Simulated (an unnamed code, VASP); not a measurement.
**SrTe in VASP and in the unnamed code**

INCAR

```
PREC = Accurate ; ENCUT = 520
EDIFF = 1E-6 ; ISMEAR = 0
SIGMA = 0.05 ; LREAL = False
LASPH = True ; NELM = 100
ALGO = Fast ; ISIF = 2
LWAVE = False ; LCHARG = False
GGA = PS ; NBANDS = 15
```

KPOINTS

```
regular mesh
0
Gamma
  10 10 10
```

Contents of POSCAR:

```
SrTe
1.0
    4.2905539961     -0.0401433351     -0.0132039687
   -0.0401433351      4.0695203780     -0.0925912974
   -0.0132039687     -0.0925912974      4.2163991999
Sr Te
1 1
Direct
    0.0321851036     -0.0157904419     -0.0078206108
    0.4678148964      0.5157904419      0.5078206108
```

Input for the unnamed code:

```yaml
crystal:
  lattice:
    - [4.2905539961, -0.0401433351, -0.0132039687]
    - [-0.0401433351, 4.069520378, -0.0925912974]
    - [-0.0132039687, -0.0925912974, 4.2163991999]
  atoms:
    - { symbol: Sr, position: [0.0321851036, -0.0157904419, -0.0078206108] }
    - { symbol: Te, position: [0.4678148964, 0.5157904419, 0.5078206108] }
basis:
  ecutwfc: 420
kpoints:
  mp_grid: { grid: [10, 10, 10] }
hamiltonian:
  xc: pbesol
scf:
  occupations: { method: gaussian, width: 0.05 }
output:
  forces: true
  stress: true
  eigenvalues: true
```

Change from the starting cell: all atoms moved at random, cell strained at random.

Alike in both runs: task single point; functional PBEsol; k mesh 10 × 10 × 10; occupations gaussian, width 0.05 eV; no spin polarisation.

```csv
,VASP,unnamed code
version,VASP 6.6.1,unnamed code
potentials or method,"VASP PAW PBE potentials, release 64 (Sr_sv, Te)","scalar-relativistic, plane waves, PAW"
plane-wave cutoff (eV),520,420
valence electrons in the cell,16,26
```

|  | VASP | unnamed code | unnamed code less VASP |
| --- | --- | --- | --- |
| gap on the k mesh at the Fermi level (eV) | 0.32 | 0.34 | +0.015 |
| least direct gap on the mesh (eV) | 0.32 | 0.34 | +0.015 |
| pressure (GPa) | -3.0 | -3.1 | -0.11 |
| largest component of the traceless stress (GPa) | 2.32 | 2.32 | +0.001 |
| rms of the force components (eV/Å) | 0.078 | 0.074 | -0.0035 |

Atom by atom the forces differ by 0.004 eV/Å (rms over components). The functional is the same, so the differences come from potentials, cutoffs and numerics. The two sets of potentials don't hold the same shells in valence.

Caveats: the PAW data sets were made with another functional, which shifts forces and pressure a little (VASP); spin-orbit coupling is left out, which moves the levels of the heavy elements. A k mesh can miss the band edges.
